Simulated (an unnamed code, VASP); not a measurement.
NbH2 in VASP and in the unnamed code

```
Nb H
1.0
     0.00000    2.27993    2.27993
     2.27993    0.00000    2.27993
     2.27993    2.27993    0.00000
Nb H
1 2
Cartesian
  0.0000 0.0000 0.0000
  1.1400 1.1400 1.1400
  3.4199 3.4199 3.4199
```

Alike in both runs: task single point; functional PBE; k mesh 16 × 16 × 16; occupations gaussian, width 0.1 eV; non-collinear spin, spin-orbit coupling.

|  | VASP | unnamed code |
| --- | --- | --- |
| version | VASP 6.6.1 | unnamed code |
| potentials or method | VASP PAW PBE potentials, release 64 (Nb_sv, H) | plane waves, PAW |
| plane-wave cutoff (eV) | 520 | 420 |
| valence electrons in the cell | 15 | 15 |

VASP gave:

- gap on the k mesh at the Fermi level (eV): none
- pressure (GPa): -0.4
- net moment per atom (μB): 0.00

Task: Estimate the unnamed code's values.

Result: gap on the k mesh at the Fermi level (eV): none; pressure (GPa): 0.0; net moment per atom (μB): 0.00.

A gap of «none» marks a metal or a gap that the smearing closes.

Cost of the runs:

- unnamed code: 17 s of wall time on 1 thread of an AMD EPYC 7R43 (Zen 3), started by `dft run input.yaml --threads 1 --pin off --max-ram 2560MiB --backend cpu --events-out ev --progress --plain --runs-dir out`.

Each time is that of a single run on a shared host, so it is rough. A run may also have computed things that aren't shown. The unnamed code was a development build.
